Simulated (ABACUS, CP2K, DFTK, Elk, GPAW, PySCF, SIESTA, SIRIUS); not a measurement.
# The bulk modulus of SiC

```cif
data_structure
_symmetry_space_group_name_H-M 'F-43m'
_symmetry_Int_Tables_number 216
_cell_length_a 4.3580
_cell_length_b 4.3580
_cell_length_c 4.3580
_cell_angle_alpha 90.000
_cell_angle_beta 90.000
_cell_angle_gamma 90.000
_cell_volume 82.77
loop_
_atom_site_label
_atom_site_type_symbol
_atom_site_symmetry_multiplicity
_atom_site_Wyckoff_symbol
_atom_site_fract_x
_atom_site_fract_y
_atom_site_fract_z
_atom_site_occupancy
Si1 Si 4 a 0.00000 0.00000 0.00000 1
C1 C 4 c 0.25000 0.25000 0.25000 1
```

```tsv
rung	level	program and potentials	cutoff (eV)	k mesh	smearing	core time	chip	bulk modulus (GPa)	miss	notes
GGA	OLYP	GPAW, PAW data sets generated for this functional	800	10 × 10 × 10	fermi-dirac 0.05	-	Intel Xeon 6975P-C Granite Rapids	213.1	-6.5 %	-
non-local van der Waals functional	optPBE-vdW	GPAW, GPAW PAW data sets (gpaw-data 1.2.1)	800	10 × 10 × 10	fermi-dirac 0.05	-	Intel Xeon 6975P-C Granite Rapids	206.1	-9.6 %	potentials made for PBE
GGA	RPBE	GPAW, the program's PAW data sets (release 1.2.1) made for this functional	800	10 × 10 × 10	fermi-dirac 0.05	-	Intel Xeon Platinum 8488C Sapphire Rapids	204.5	-10.3 %	-
GGA	PBEsol	ABACUS, PseudoDojo NC SR 0.4.1 PBEsol standard, plane waves	1116	10 × 10 × 10	fermi-dirac 0.05	-	Intel Xeon 6975P-C Granite Rapids	220.5	-3.3 %	-
GGA	BP86	GPAW, PAW data sets generated for this functional	800	10 × 10 × 10	fermi-dirac 0.05	-	Arm Neoverse V1	208.4	-8.6 %	-
GGA + dispersion	PBEsol+D3(zero damping)	GPAW, PAW data sets generated for this functional	800	10 × 10 × 10	fermi-dirac 0.05	-	Arm Neoverse N1	224.7	-1.4 %	-
GGA	PBE	ABACUS, PseudoDojo NC SR 0.4.1 PBE standard, plane waves	1116	10 × 10 × 10	fermi-dirac 0.05	-	Intel Xeon Platinum 8488C Sapphire Rapids	(a)	?	-
GGA	PBE	SIESTA, files PseudoDojo sr-pbe-0.4.1-standard, DZP (energy shift 0.003 Ry)	-	10 × 10 × 10	fermi-dirac 0.05	-	AMD EPYC 9R45 Zen 5	212.2	-6.9 %	atomic basis
GGA	PBEsol	SIRIUS, all-electron FP-LAPW, apw+lo standard	-	10 × 10 × 10	fermi-dirac 0.05	-	Intel Xeon 6975P-C Granite Rapids	221.0	-3.1 %	-
GGA	PBEsol	SIESTA, files PseudoDojo sr-pbesol-0.4.1-standard, DZP (energy shift 0.003 Ry)	-	10 × 10 × 10	fermi-dirac 0.05	-	Arm Neoverse V2	219.7	-3.6 %	atomic basis
GGA	PBE	CP2K, POTENTIAL_UZH Si GTH-PBE-q4, C GTH-PBE-q4; TZVP-MOLOPT-PBE-GTH basis	-	10 × 10 × 10	fermi-dirac 0.05	-	Arm Neoverse V1	211.2	-7.4 %	atomic basis
LDA	LDA	SIESTA, files PseudoDojo sr-lda-0.4.1-standard, DZP (energy shift 0.003 Ry)	-	10 × 10 × 10	fermi-dirac 0.05	-	Arm Neoverse V1	228.2	+0.1 %	atomic basis
GGA	PBEsol	CP2K, POTENTIAL_UZH Si GTH-PBE-q4, C GTH-PBE-q4; TZVP-MOLOPT-PBE-GTH basis	-	10 × 10 × 10	fermi-dirac 0.05	-	Arm Neoverse V1	215.8	-5.4 %	atomic basis; potentials made for PBE
GGA	PBEsol	DFTK, PseudoDojo SR PBEsol 0.4.1 standard (PBEsol)	1116	10 × 10 × 10	fermi-dirac 0.05	-	Intel Xeon 6975P-C Granite Rapids	220.5	-3.3 %	-
GGA	PBEsol	Elk, all-electron APW+lo, large basis	-	10 × 10 × 10	fermi-dirac 0.05	-	AMD EPYC 7R43 Zen 3	(b)	?	-
LDA	LDA	PySCF, DZVP-MOLOPT-SR/GTH-PBE (potentials made for PBE)	-	3 × 3 × 3	fermi-dirac 0.05	1.9 h	Intel Xeon Skylake/Cascade Lake	217.8	-4.5 %	coarse mesh; atomic basis; potentials made for PBE
GGA	PBEsol	PySCF, DZVP-MOLOPT-SR/GTH-PBE (potentials made for PBE)	-	3 × 3 × 3	fermi-dirac 0.05	2 h	Intel Xeon Skylake/Cascade Lake	216.9	-4.9 %	coarse mesh; atomic basis; potentials made for PBE
```

Times are single runs on shared hosts, so they are rough; meshes, cutoffs and the tasks' sizes weigh on the time. Task: equation of state. All rows: no spin polarisation. Smearing widths are in eV. The cell comes from a database and isn't always the measured one. Meshes differ between rows, which moves values too. Meshes are those of the run's cell of 2 atoms unless a note names another. Misses use the values as printed. Runs on faulty files, with rough fits or with known faults for this quantity aren't shown. No row holds spin-orbit coupling.

Measured: 228 GPa at 300 K (arxiv:1808.08201). The runs are for a static lattice.

Estimate the values left out from the other rows.

(a) 211.6 GPa, miss -7.2 %; (b) 221.1 GPa, miss -3.0 %.
